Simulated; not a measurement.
# TiSeS: a stretch of c alone

A series on TiSeS: a stretch of c alone, -6 to +6 %; the rest of the cell is held and the atoms relax. Wanted: energy, stress and any gap along the series.

Program: an electronic-structure code. Level of theory: DFT PBEsol, scalar-relativistic, plane waves, PAW. These are calculated values, not measurements.

## 1. The structure to begin with

It takes space group P3m1 (No. 156, trigonal). Conventional cell: a = 3.407 Å, b = 3.407 Å, c = 5.877 Å, α = 90.00°, β = 90.00°, γ = 120.00°. Ti (site symmetry 3m) has 3 S at 2.39 Å and 3 Se at 2.55 Å as nearest neighbours. Around Se (site symmetry 3m) lie 3 Ti at 2.55 Å. Around S (site symmetry 3m) lie 3 Ti at 2.39 Å.

Coordinates:

```
Ti Se S
1.0
     3.40718    0.00000    0.00000
    -1.70359    2.95070    0.00000
     0.00000    0.00000    5.87679
Ti Se S
1 1 1
Direct
  0.33333 0.66667 0.98492
  0.66667 0.33333 0.26064
  0.00000 0.00000 0.75444
```

It goes back to an entry of the Materials Project, which need not be the stable form.

It is the result of an earlier relaxation at this level (volume 19.69 Å³/atom; gap on the mesh: none (metal)).

The unstrained cell comes from an earlier run at this level (3 atoms, E(σ→0) -8786.7620 eV, gap none (metal)).

## 2. The cell strained by -2.0 %

input.yaml

```yaml
crystal:
  lattice:
    - [3.4071765775, 0.0, 0.0]
    - [-1.7035882888, 2.9507014713, 0.0]
    - [0.0, 0.0, 5.7592585684]
  atoms:
    - { symbol: Ti, position: [0.3333333333, 0.6666666667, 0.9849207116] }
    - { symbol: Se, position: [0.6666666667, 0.3333333333, 0.2606429296] }
    - { symbol: S, position: [0.0, 0.0, 0.7544373488] }
basis:
  ecutwfc: 420
kpoints:
  mp_grid: { grid: [15, 15, 8] }
hamiltonian:
  xc: pbesol
scf:
  occupations: { method: gaussian, width: 0.1 }
output:
  forces: true
  stress: true
  eigenvalues: true
relax:
  adjacent_minimum: "off"
  f_tol: 0.008
  max_steps: 40
```

Command:

```console
$ dft run input.yaml --threads 1 --pin off --max-ram 1331MiB --backend cpu --events-out ev --progress --plain --runs-dir out
```

The log of the run, cut to the lines that bear on the results:

```text
Warning: output.stress: scf.convergence.dr2_threshold = 6.4e-8 eV (the default of a walk held to its f_tol) is looser than the 3e-10 eV advised for a printed stress (1e-10 eV for each atom of the cell: 3). What an SCF threshold leaves in a stress goes as its square root, and in the free [...]
Warning: RAYON_NUM_THREADS=1 ignored (pool sized by the plan → 1); use --threads N
[...]
Pseudopotentials: kind: paw
Pseudopotential: Ti, paw, valence charge 12, recommended cutoff 420 eV (normal), Ti.paw
Pseudopotential: Se, paw, valence charge 16, recommended cutoff 420 eV (normal), Se.paw
Pseudopotential: S, paw, valence charge 6, recommended cutoff 420 eV (normal), S.paw
Functional definition: PBEsol
[...]
Crystal: 3 atoms, lattice volume = 57.901 Å³
Basis set: ecut = 420 eV, 1135 PW (Γ), exchange–correlation on 48×48×80 points (8 copies of the dense FFT grid, shifted against one another)
Bands: 21, of which v1, the nominal top of the filled ones, is band 17 counted from 1 (16 counted from 0)
Symmetry: 6 space group operations
Space group: P3m1 (ITA 156), of the structure as read, at distance tolerance 3.9e-5 Å
k-points: 192 of 1800 (time reversal used)
[...]
SCF iter   1: F=—  HF=-8786.759894 eV  |F-HF|=—  |Δ(HF+E_count)|=         —  Δρ=5.52e-3  dr2=3.22e-2  ethr=1.77e-3  ⟨swp⟩=5.0  Hψ=17589  notcnv=0
[...]
relax step   1: F+E_penalty+E_count = -8786.75265392 eV  Δ(F+E_penalty+E_count) = +0.000e0 eV  max|allowed force component| = 3.367e-1 eV/Å  Δτ_max = 0.0000 Å  (6 SCF iters, dr2 threshold 1.60e-6 eV, accepted)
[...]
relax step   3: F+E_penalty+E_count = -8786.76116947 eV  Δ(F+E_penalty+E_count) = -2.061e-3 eV  max|allowed force component| = 3.735e-2 eV/Å  Δτ_max = 0.0139 Å  (4 SCF iters, dr2 threshold 2.59e-6 eV, accepted)
[...]
relax step   4: F+E_penalty+E_count = -8786.76122904 eV  Δ(F+E_penalty+E_count) = -5.956e-5 eV  max|allowed force component| = 2.296e-3 eV/Å  Δτ_max = 0.0019 Å  (5 SCF iters, accepted)
SCF converged after 5 iterations
Free energy (F): -8786.761229 eV
[...]
E sigma→0 (E₀):  -8786.759313 eV
Entropy (-TS):   -0.003832 eV (-1.277 meV/atom)
Fermi energy:    9.530239 eV
[...]
--- Forces (eV/Å), atoms counted from 1 ---
  atom   1  Ti     0.00000000     0.00000000    -0.00228291
  atom   2  Se    -0.00000000    -0.00000000     0.00104673
  atom   3  S      0.00000000     0.00000000     0.00127467
[...]
--- Stress (GPa, compression-positive) ---
        0.215456       0.000000      -0.000000
        0.000000       0.215456      -0.000000
       -0.000000       0.000000       0.749274
  P = ⅓ Tr σ = 0.3934 GPa (3.934 kbar)
--- Band table (eV; the first three rows and the last of 192) ---
  k-point 0: bands = ["-47.6910", "-37.7708", "-37.7708", "-37.7480", "-37.7480", "-37.7368", "-24.0429", "-24.0091", "-24.0091", "-4.6463", "-2.9352", "3.7892", "6.8392", "6.8392", "9.4708", "10.0401", "10.0401", "10.0883", "10.0883", "10.4315", "13.0472"]
[...]
--- Relaxed structure (4 steps of the walk, 4 accepted, 0 SCFs on fresh bases) ---
  F+E_penalty+E_count = -8786.76122904 eV   max|allowed force component| = 2.296e-3 eV/Å
  atoms:
    - { symbol: Ti, position: [0.3333333333333333, 0.6666666666666667, 0.9849284595631341] }
    - { symbol: Se, position: [0.6666666666666667, 0.33333333333333337, 0.26524636968733734] }
    - { symbol: S, position: [-9.992274758831354e-19, -2.712611775927822e-34, 0.7498261607495286] }
```

Wall time 64 s (1 thread of an x86-64 CPU, shared host); peak memory 0.62 GiB.

Step by step:

| step | energy from step 1 (eV/cell) | largest force component (eV/Å) |
| --- | --- | --- |
| 1 | 0.0000 | 0.3367 |
| 2 | -0.0065 | 0.2037 |
| 3 | -0.0085 | 0.0374 |
| 4 | -0.0086 | 0.0023 |

Step 1 is the start.

The cell is held at each strain. Atoms start from the nearest strain of the same sign that is done.

## 3. The cell strained by +2.0 %

input.yaml: that of step 2 with these lines changed.

```diff
@@ -4,3 +4,3 @@
     - [-1.7035882888, 2.9507014713, 0.0]
-    - [0.0, 0.0, 5.7592585684]
+    - [0.0, 0.0, 5.9943303466]
   atoms:
```

Command:

```console
$ dft run input.yaml --threads 1 --pin off --max-ram 1331MiB --backend cpu --events-out ev --progress --plain --runs-dir out
```

The log of the run, cut to the lines that bear on the results:

```text
Warning: output.stress: scf.convergence.dr2_threshold = 6.4e-8 eV (the default of a walk held to its f_tol) is looser than the 3e-10 eV advised for a printed stress (1e-10 eV for each atom of the cell: 3). What an SCF threshold leaves in a stress goes as its square root, and in the free [...]
Warning: RAYON_NUM_THREADS=1 ignored (pool sized by the plan → 1); use --threads N
[...]
[... 5 set-up lines as earlier in the session ...]
[...]
Crystal: 3 atoms, lattice volume = 60.264 Å³
Basis set: ecut = 420 eV, 1161 PW (Γ), exchange–correlation on 48×48×90 points (8 copies of the dense FFT grid, shifted against one another)
Bands: 21, of which v1, the nominal top of the filled ones, is band 17 counted from 1 (16 counted from 0)
[... 1 set-up line as earlier in the session ...]
[...]
SCF converged after 2 iterations
Free energy (F): -8786.761830 eV
[...]
E sigma→0 (E₀):  -8786.759902 eV
Entropy (-TS):   -0.003856 eV (-1.285 meV/atom)
Fermi energy:    8.931281 eV
[...]
--- Forces (eV/Å), atoms counted from 1 ---
  atom   1  Ti     0.00000000     0.00000000     0.00233004
  atom   2  Se    -0.00000000    -0.00000000    -0.00122872
  atom   3  S      0.00000000     0.00000000    -0.00101831
[...]
--- Stress (GPa, compression-positive) ---
       -0.126140      -0.000000      -0.000000
       -0.000000      -0.126140      -0.000000
       -0.000000      -0.000000      -0.512231
  P = ⅓ Tr σ = -0.2548 GPa (-2.548 kbar)
--- Band table (eV; the first three rows and the last of 192) ---
[... band rows left out ...]
[...]
--- Relaxed structure (5 steps of the walk, 5 accepted, 0 SCFs on fresh bases) ---
  F+E_penalty+E_count = -8786.76182992 eV   max|allowed force component| = 2.302e-3 eV/Å
  atoms:
    - { symbol: Ti, position: [0.3333333333333333, 0.6666666666666667, 0.9850055214858445] }
    - { symbol: Se, position: [0.6666666666666667, 0.33333333333333337, 0.25598211359135215] }
    - { symbol: S, position: [1.0320773013111435e-18, 5.760627142267068e-34, 0.7590133549228032] }
```

Run time: 68 s. Hardware: 1 thread of an x86-64 CPU, shared host; peak memory 0.62 GiB.

Step by step:

```csv
step,energy from step 1 (eV/cell),largest force component (eV/Å)
1,0.0000,0.3251
2,-0.0057,0.2436
3,-0.0087,0.0484
4,-0.0088,0.0023
5,-0.0088,0.0023
```

Step 1 is the start.

## 4. Strain -4.0 %

input.yaml

```yaml
crystal:
  lattice:
    - [3.4071765775, 0.0, 0.0]
    - [-1.7035882888, 2.9507014713, 0.0]
    - [0.0, 0.0, 5.6417226792]
  atoms:
    - { symbol: Ti, position: [0.3333333333, 0.6666666667, 0.9849284596] }
    - { symbol: Se, position: [0.6666666667, 0.3333333333, 0.2652463697] }
    - { symbol: S, position: [0.0, 0.0, 0.7498261607] }
basis:
  ecutwfc: 420
kpoints:
  mp_grid: { grid: [15, 15, 8] }
hamiltonian:
  xc: pbesol
scf:
  occupations: { method: gaussian, width: 0.1 }
output:
  forces: true
  stress: true
  eigenvalues: true
relax:
  adjacent_minimum: "off"
  f_tol: 0.008
  max_steps: 40
```

Command:

```console
$ dft run input.yaml --threads 1 --pin off --max-ram 1331MiB --backend cpu --events-out ev --progress --plain --runs-dir out
```

The log of the run, cut to the lines that bear on the results:

```text
Warning: output.stress: scf.convergence.dr2_threshold = 6.4e-8 eV (the default of a walk held to its f_tol) is looser than the 3e-10 eV advised for a printed stress (1e-10 eV for each atom of the cell: 3). What an SCF threshold leaves in a stress goes as its square root, and in the free [...]
Warning: RAYON_NUM_THREADS=1 ignored (pool sized by the plan → 1); use --threads N
[...]
[... 5 set-up lines as earlier in the session ...]
[...]
Crystal: 3 atoms, lattice volume = 56.719 Å³
Basis set: ecut = 420 eV, 1099 PW (Γ), exchange–correlation on 48×48×80 points (8 copies of the dense FFT grid, shifted against one another)
Bands: 21, of which v1, the nominal top of the filled ones, is band 17 counted from 1 (16 counted from 0)
[... 1 set-up line as earlier in the session ...]
[...]
SCF converged after 6 iterations
Free energy (F): -8786.752259 eV
[...]
E sigma→0 (E₀):  -8786.750322 eV
Entropy (-TS):   -0.003874 eV (-1.291 meV/atom)
Fermi energy:    9.864036 eV
[...]
--- Forces (eV/Å), atoms counted from 1 ---
  atom   1  Ti     0.00000000    -0.00000000    -0.00002526
  atom   2  Se     0.00000000     0.00000000     0.00004398
  atom   3  S      0.00000000    -0.00000000    -0.00002764
[...]
--- Stress (GPa, compression-positive) ---
        0.538271      -0.000000      -0.000000
       -0.000000       0.538271      -0.000000
       -0.000000      -0.000000       1.753804
  P = ⅓ Tr σ = 0.9434 GPa (9.434 kbar)
--- Band table (eV; the first three rows and the last of 192) ---
[... band rows left out ...]
[...]
--- Relaxed structure (5 steps of the walk, 5 accepted, 0 SCFs on fresh bases) ---
  F+E_penalty+E_count = -8786.75225919 eV   max|allowed force component| = 4.695e-5 eV/Å
  atoms:
    - { symbol: Ti, position: [0.3333333333333333, 0.6666666666666667, 0.9851654664508538] }
    - { symbol: Se, position: [0.6666666666666666, 0.33333333333333337, 0.2696968856407923] }
    - { symbol: S, position: [-2.872430042730782e-19, 8.431325830920478e-30, 0.7451386379083538] }
```

Run time: 72 s. Hardware: 1 thread of an x86-64 CPU, shared host; peak memory 0.61 GiB.

The steps of the relaxation:

```
step  energy from step 1 (eV/cell)  largest force component (eV/Å)
   1                        0.0000                          0.3255
   2                       -0.0062                          0.2082
   3                       -0.0083                          0.0439
   4                       -0.0083                          0.0092
   5                       -0.0083                          0.0000
```

Step 1 is the start.

## 5. The cell strained by +4.0 %

input.yaml

```yaml
crystal:
  lattice:
    - [3.4071765775, 0.0, 0.0]
    - [-1.7035882888, 2.9507014713, 0.0]
    - [0.0, 0.0, 6.1118662358]
  atoms:
    - { symbol: Ti, position: [0.3333333333, 0.6666666667, 0.9850055215] }
    - { symbol: Se, position: [0.6666666667, 0.3333333333, 0.2559821136] }
    - { symbol: S, position: [0.0, 0.0, 0.7590133549] }
basis:
  ecutwfc: 420
kpoints:
  mp_grid: { grid: [15, 15, 8] }
hamiltonian:
  xc: pbesol
scf:
  occupations: { method: gaussian, width: 0.1 }
output:
  forces: true
  stress: true
  eigenvalues: true
relax:
  adjacent_minimum: "off"
  f_tol: 0.008
  max_steps: 40
```

Command:

```console
$ dft run input.yaml --threads 1 --pin off --max-ram 1331MiB --backend cpu --events-out ev --progress --plain --runs-dir out
```

The log of the run, cut to the lines that bear on the results:

```text
Warning: output.stress: scf.convergence.dr2_threshold = 6.4e-8 eV (the default of a walk held to its f_tol) is looser than the 3e-10 eV advised for a printed stress (1e-10 eV for each atom of the cell: 3). What an SCF threshold leaves in a stress goes as its square root, and in the free [...]
Warning: RAYON_NUM_THREADS=1 ignored (pool sized by the plan → 1); use --threads N
[...]
[... 5 set-up lines as earlier in the session ...]
[...]
Crystal: 3 atoms, lattice volume = 61.446 Å³
Basis set: ecut = 420 eV, 1185 PW (Γ), exchange–correlation on 48×48×90 points (8 copies of the dense FFT grid, shifted against one another)
Bands: 21, of which v1, the nominal top of the filled ones, is band 17 counted from 1 (16 counted from 0)
[... 1 set-up line as earlier in the session ...]
[...]
SCF converged after 2 iterations
Free energy (F): -8786.756854 eV
[...]
E sigma→0 (E₀):  -8786.754885 eV
Entropy (-TS):   -0.003938 eV (-1.313 meV/atom)
Fermi energy:    8.652496 eV
[...]
--- Forces (eV/Å), atoms counted from 1 ---
  atom   1  Ti     0.00000000     0.00000000     0.00527233
  atom   2  Se     0.00000000    -0.00000000    -0.00001345
  atom   3  S     -0.00000000     0.00000000    -0.00518771
[...]
--- Stress (GPa, compression-positive) ---
       -0.182093       0.000000       0.000000
        0.000000      -0.182093       0.000000
        0.000000       0.000000      -0.788346
  P = ⅓ Tr σ = -0.3842 GPa (-3.842 kbar)
--- Band table (eV; the first three rows and the last of 192) ---
[... band rows left out ...]
[...]
--- Relaxed structure (5 steps of the walk, 5 accepted, 0 SCFs on fresh bases) ---
  F+E_penalty+E_count = -8786.75685418 eV   max|allowed force component| = 5.249e-3 eV/Å
  atoms:
    - { symbol: Ti, position: [0.33333333333333326, 0.6666666666666667, 0.9851363299829321] }
    - { symbol: Se, position: [0.6666666666666667, 0.33333333333333337, 0.2512894457664784] }
    - { symbol: S, position: [2.687586061409961e-34, 7.070942712156982e-34, 0.7635752142505889] }
```

It took 69 s on 1 thread of an x86-64 CPU, shared host; peak memory 0.63 GiB.

The steps of the relaxation:

```
step  E - E(step 1) (eV/cell)  largest force component (eV/Å)
   1                   0.0000                          0.3281
   2                  -0.0059                          0.2397
   3                  -0.0088                          0.0469
   4                  -0.0089                          0.0052
   5                  -0.0089                          0.0052
```

Step 1 is the start.

## 6. At -6.0 %

input.yaml

```yaml
crystal:
  lattice:
    - [3.4071765775, 0.0, 0.0]
    - [-1.7035882888, 2.9507014713, 0.0]
    - [0.0, 0.0, 5.52418679]
  atoms:
    - { symbol: Ti, position: [0.3333333333, 0.6666666667, 0.9851654665] }
    - { symbol: Se, position: [0.6666666667, 0.3333333333, 0.2696968856] }
    - { symbol: S, position: [0.0, 0.0, 0.7451386379] }
basis:
  ecutwfc: 420
kpoints:
  mp_grid: { grid: [15, 15, 8] }
hamiltonian:
  xc: pbesol
scf:
  occupations: { method: gaussian, width: 0.1 }
output:
  forces: true
  stress: true
  eigenvalues: true
relax:
  adjacent_minimum: "off"
  f_tol: 0.008
  max_steps: 40
```

Command:

```console
$ dft run input.yaml --threads 1 --pin off --max-ram 1331MiB --backend cpu --events-out ev --progress --plain --runs-dir out
```

The log of the run, cut to the lines that bear on the results:

```text
Warning: output.stress: scf.convergence.dr2_threshold = 6.4e-8 eV (the default of a walk held to its f_tol) is looser than the 3e-10 eV advised for a printed stress (1e-10 eV for each atom of the cell: 3). What an SCF threshold leaves in a stress goes as its square root, and in the free [...]
Warning: RAYON_NUM_THREADS=1 ignored (pool sized by the plan → 1); use --threads N
[...]
[... 5 set-up lines as earlier in the session ...]
[...]
Crystal: 3 atoms, lattice volume = 55.538 Å³
Basis set: ecut = 420 eV, 1099 PW (Γ), exchange–correlation on 48×48×80 points (8 copies of the dense FFT grid, shifted against one another)
Bands: 21, of which v1, the nominal top of the filled ones, is band 17 counted from 1 (16 counted from 0)
[... 1 set-up line as earlier in the session ...]
[...]
SCF converged after 6 iterations
Free energy (F): -8786.733892 eV
[...]
E sigma→0 (E₀):  -8786.732073 eV
Entropy (-TS):   -0.003638 eV (-1.213 meV/atom)
Fermi energy:    10.212358 eV
[...]
--- Forces (eV/Å), atoms counted from 1 ---
  atom   1  Ti     0.00000000     0.00000000     0.00254962
  atom   2  Se    -0.00000000    -0.00000000    -0.00060336
  atom   3  S      0.00000000     0.00000000    -0.00194441
[...]
--- Stress (GPa, compression-positive) ---
        0.964846       0.000000       0.000000
        0.000000       0.964846       0.000000
        0.000000       0.000000       3.340346
  P = ⅓ Tr σ = 1.7567 GPa (17.567 kbar)
--- Band table (eV; the first three rows and the last of 192) ---
[... band rows left out ...]
[...]
--- Relaxed structure (5 steps of the walk, 5 accepted, 0 SCFs on fresh bases) ---
  F+E_penalty+E_count = -8786.73389177 eV   max|allowed force component| = 2.549e-3 eV/Å
  atoms:
    - { symbol: Ti, position: [0.33333333333333326, 0.6666666666666666, 0.9853368050172664] }
    - { symbol: Se, position: [0.6666666666666667, 0.3333333333333333, 0.27401102129266725] }
    - { symbol: S, position: [2.0949246588946184e-34, 1.1349769584150606e-33, 0.7406531636900661] }
```

Run time: 64 s. Hardware: 1 thread of an x86-64 CPU, shared host; peak memory 0.61 GiB.

Step by step:

```csv
step,energy from step 1 (eV/cell),largest force component (eV/Å)
1,0.0000,0.3212
2,-0.0056,0.2115
3,-0.0077,0.0406
4,-0.0077,0.0026
5,-0.0077,0.0025
```

Step 1 is the start.

## 7. The cell strained by +6.0 %

input.yaml

```yaml
crystal:
  lattice:
    - [3.4071765775, 0.0, 0.0]
    - [-1.7035882888, 2.9507014713, 0.0]
    - [0.0, 0.0, 6.229402125]
  atoms:
    - { symbol: Ti, position: [0.3333333333, 0.6666666667, 0.98513633] }
    - { symbol: Se, position: [0.6666666667, 0.3333333333, 0.2512894458] }
    - { symbol: S, position: [0.0, 0.0, 0.7635752143] }
basis:
  ecutwfc: 420
kpoints:
  mp_grid: { grid: [15, 15, 8] }
hamiltonian:
  xc: pbesol
scf:
  occupations: { method: gaussian, width: 0.1 }
output:
  forces: true
  stress: true
  eigenvalues: true
relax:
  adjacent_minimum: "off"
  f_tol: 0.008
  max_steps: 40
```

Command:

```console
$ dft run input.yaml --threads 1 --pin off --max-ram 1331MiB --backend cpu --events-out ev --progress --plain --runs-dir out
```

The log of the run, cut to the lines that bear on the results:

```text
Warning: output.stress: scf.convergence.dr2_threshold = 6.4e-8 eV (the default of a walk held to its f_tol) is looser than the 3e-10 eV advised for a printed stress (1e-10 eV for each atom of the cell: 3). What an SCF threshold leaves in a stress goes as its square root, and in the free [...]
Warning: RAYON_NUM_THREADS=1 ignored (pool sized by the plan → 1); use --threads N
[...]
[... 5 set-up lines as earlier in the session ...]
[...]
Crystal: 3 atoms, lattice volume = 62.628 Å³
Basis set: ecut = 420 eV, 1221 PW (Γ), exchange–correlation on 48×48×90 points (8 copies of the dense FFT grid, shifted against one another)
Bands: 21, of which v1, the nominal top of the filled ones, is band 17 counted from 1 (16 counted from 0)
[... 1 set-up line as earlier in the session ...]
[...]
SCF converged after 4 iterations
Free energy (F): -8786.750311 eV
[...]
E sigma→0 (E₀):  -8786.748315 eV
Entropy (-TS):   -0.003993 eV (-1.331 meV/atom)
Fermi energy:    8.384404 eV
[...]
--- Forces (eV/Å), atoms counted from 1 ---
  atom   1  Ti     0.00000000     0.00000000     0.00016871
  atom   2  Se     0.00000000    -0.00000000    -0.00022086
  atom   3  S      0.00000000     0.00000000    -0.00014134
[...]
--- Stress (GPa, compression-positive) ---
       -0.218347       0.000000       0.000000
        0.000000      -0.218347       0.000000
        0.000000       0.000000      -0.946045
  P = ⅓ Tr σ = -0.4609 GPa (-4.609 kbar)
--- Band table (eV; the first three rows and the last of 192) ---
[... band rows left out ...]
[...]
--- Relaxed structure (5 steps of the walk, 5 accepted, 0 SCFs on fresh bases) ---
  F+E_penalty+E_count = -8786.75031148 eV   max|allowed force component| = 2.332e-4 eV/Å
  atoms:
    - { symbol: Ti, position: [0.33333333333333337, 0.6666666666666667, 0.9853552380252135] }
    - { symbol: Se, position: [0.6666666666666667, 0.33333333333333337, 0.24669271847837204] }
    - { symbol: S, position: [-5.130493701606888e-19, 1.397315800328897e-33, 0.7679530335964146] }
```

Wall time 74 s (1 thread of an x86-64 CPU, shared host); peak memory 0.64 GiB.

Relaxation path:

| step | E - E(step 1) (eV/cell) | largest force component (eV/Å) |
| --- | --- | --- |
| 1 | 0.0000 | 0.3267 |
| 2 | -0.0059 | 0.2338 |
| 3 | -0.0087 | 0.0448 |
| 4 | -0.0088 | 0.0151 |
| 5 | -0.0088 | 0.0002 |

Step 1 is the start.

## 8. Energy and stress against strain (a metal throughout)

| strain (%) | ΔE (meV/atom) | a (Å) | b (Å) | c (Å) | σxx | σyy | σzz |
| --- | --- | --- | --- | --- | --- | --- | --- |
| -6.0 | 10.0 | 3.407 | 3.407 | 5.524 | 0.96 | 0.96 | 3.34 |
| -4.0 | 3.9 | 3.407 | 3.407 | 5.642 | 0.54 | 0.54 | 1.75 |
| -2.0 | 0.9 | 3.407 | 3.407 | 5.759 | 0.22 | 0.22 | 0.75 |
| +0.0 | 0.0 | 3.407 | 3.407 | 5.877 | 0.00 | 0.00 | 0.00 |
| +2.0 | 0.7 | 3.407 | 3.407 | 5.994 | -0.13 | -0.13 | -0.51 |
| +4.0 | 2.4 | 3.407 | 3.407 | 6.112 | -0.18 | -0.18 | -0.79 |
| +6.0 | 4.6 | 3.407 | 3.407 | 6.229 | -0.22 | -0.22 | -0.95 |

ΔE is over the unstrained cell. Stress in GPa, positive in compression, on the Cartesian axes of the input. 

## 9. What came out

```
                               quantity                    value
                    largest energy cost  10.0 meV/atom at -6.0 %
(1/V) d²E/dε² at zero strain, cubic fit                   33 GPa
```

**Reading.** From the curvature follows the elastic constant along c at held a and b: 33 GPa. Compression by 6 % costs 10.0 meV/atom and stretching 4.6. Layers here are held mostly by dispersion, which this level lacks, so their spacing and the stiffness across them are unreliable there.
